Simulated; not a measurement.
Rb₂Si₃SnO₉: field gradients at two levels of theory

Cell: a computed structure from the Materials Project (it need not be an observed phase).

```cif
data_Rb2Si3SnO9
_symmetry_space_group_name_H-M 'P6_3/m'
_symmetry_Int_Tables_number 176
_cell_length_a 7.0982
_cell_length_b 7.0982
_cell_length_c 10.1976
_cell_angle_alpha 90.000
_cell_angle_beta 90.000
_cell_angle_gamma 120.000
loop_
_atom_site_label
_atom_site_type_symbol
_atom_site_symmetry_multiplicity
_atom_site_Wyckoff_symbol
_atom_site_fract_x
_atom_site_fract_y
_atom_site_fract_z
Rb Rb 4 f 0.6667 0.3333 0.5608
Si Si 6 h 0.7553 0.1395 0.2500
Sn Sn 2 b 0.0000 0.0000 0.5000
O13 O 12 i 0.2217 0.9644 0.8860
O25 O 6 h 0.0887 0.5910 0.7500
```

One atom of each set is listed.

First run. All values are calculated (DFT, PBE, plane waves and PAW, scalar-relativistic, 420 eV cutoff, Γ-centred 4×4×3 k-points, Fermi–Dirac smearing 0.02 eV), not measured.

```json
{"site": "Rb", "V_zz (10²¹ V/m²)": "6.26", "η": "0.00"}
{"site": "Si", "V_zz (10²¹ V/m²)": "3.25", "η": "0.80"}
{"site": "Sn", "V_zz (10²¹ V/m²)": "-2.51", "η": "0.00"}
{"site": "O13", "V_zz (10²¹ V/m²)": "8.65", "η": "0.30"}
{"site": "O25", "V_zz (10²¹ V/m²)": "8.37", "η": "0.39"}
```

Second run. The same atoms and settings, except that the functional is r2SCAN and the cutoff is 500 eV.

Question: What does the second run give?

Answer: 

| site | V_zz | η | change of V_zz |
| --- | --- | --- | --- |
| Rb | 6.53 | 0.00 | +0.27 |
| Si | 3.28 | 0.82 | +0.03 |
| Sn | -2.24 | 0.00 | +0.27 |
| O13 | 8.45 | 0.30 | -0.20 |
| O25 | 8.28 | 0.40 | -0.09 |

The largest change of V_zz is on Rb, from 6.26 to 6.53. In per cent, |V_zz| changes by +4 on Rb, +1 on Si, -11 on Sn, -2 to -1 on O (all sites that start above 0.5). Isomer shifts (Sn against SnO₂, from the density at the nucleus and a line fitted to measured compounds for each functional; the lines scatter by about 0.1 mm/s, so smaller changes between functionals mean little): Sn -0.25 → -0.24 mm/s.

Without spin–orbit coupling (the program notes it for Rb and Sn) the gradients can shift by some per cent, and by up to a factor of two, as the program warns.
For the second run: At this cell the principal stresses reach 5 GPa in size with r2SCAN, which can matter for small gradients. The largest force is 0.4 eV/Å, so the atoms aren't at the calculated equilibrium and relaxing them would move these values. With these PAW files V_zz is typically within 2 to 3 % of all-electron values, but misses above 10 % occur on Sn.

Run times: of two timed runs behind this (inputs of 30 atoms), the shorter took 47 s of wall time and the longer 90 s, on one thread of Arm Neoverse V2. Launch command: `dft run input.yaml --threads 1 --pin off --max-ram 2560MiB --backend cpu --events-out ev --progress --plain --runs-dir out`. The hosts were shared, so the times are rough. The program was a development build.
